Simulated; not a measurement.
Clean, relaxed (010) surface of P, space group Cmce (No. 64) (top face towards +c; atoms held fixed, by place in the list: 1, 2, 3, 4):

```
P
1.0
     3.32252    0.00000    0.00000
     0.00000    4.16686    0.00000
     0.00000    0.00000   24.26412
P
8
Direct
  0.50000 0.92810 0.35031
  0.00000 0.57190 0.35031
  0.50000 0.07190 0.43968
  0.00000 0.42810 0.43968
  0.00000 0.92782 0.55997
  0.50000 0.57218 0.55997
  0.00000 0.07324 0.64913
  0.50000 0.42676 0.64913
```

Theory: DFT PBE+D3(BJ), scalar-relativistic, plane waves, PAW. Settings: cutoff 420 eV, Γ-centred mesh 9×7×1 on the computed 8-atom cell, Gaussian smearing of 0.10 eV; no spin polarisation. A dipole correction removes the field between periodic images along c.

N (atom) is adsorbed on the top face, one adsorbate per 13.8 Å², and relaxed from 3 starting sites (fractions of a and b). E_ads counts from the clean slab and the free adsorbate (spin-polarised where it has unpaired electrons); negative means bound. Heights count from the highest slab atom after relaxation. Δp counts per cell along +c. Bonded neighbours lie within 1.25 times the sum of covalent radii (1.35 for H) and, on that scale, within 12 % of the closest. With the adsorbate the cell is lengthened along c to keep the vacuum.

| start | ends at | E_ads (eV) | height (Å) | shortest contact | Δp (e·Å) |
| --- | --- | --- | --- | --- | --- |
| top (P) at (0.00, 0.07) | (0.00, 0.71), 1 bonded neighbour (P) | -4.18 | 0.42 | N–P 1.66 Å | -0.048 |
| hollow (P-P-P) at (0.50, 0.86), 0.8 Å under the top layer | (0.50, 0.55), 2 bonded neighbours (P), largest slab move 1.0 Å | -3.96 | -1.11 | N–P 1.67 Å | -0.048 |
| bridge (P-P) at (0.25, 0.75) | (0.25, 0.75), 2 bonded neighbours (P) | -4.44 | 0.81 | N–P 1.64 Å | -0.060 |

Among the sites tried, the lowest end comes from the bridge (P-P) at (0.25, 0.75) start; other sites may lie lower.

Each end is the local minimum or symmetric point that its start leads to. The slab is only 7.3 Å thick, so the energies aren't converged with thickness.

Spin polarisation was left out, and a magnetic state may lie lower.

Wall time of the runs, where recorded: PBE+D3(BJ) single point, 79 s; PBE+D3(BJ) cell relaxation (4 atoms), 1.7 min; PBE+D3(BJ) relaxation (4 runs, 8 to 9 atoms), 1.7 to 8.7 min each. They ran on one thread of various Arm Neoverse and Intel Xeon processors (where recorded). Launch command of the longest: `dft run input.yaml --threads 1 --pin off --max-ram 2560MiB --backend cpu --events-out ev --progress --plain --runs-dir out`. This isn't a like-for-like benchmark. Some hosts were shared, and the program was a development build.
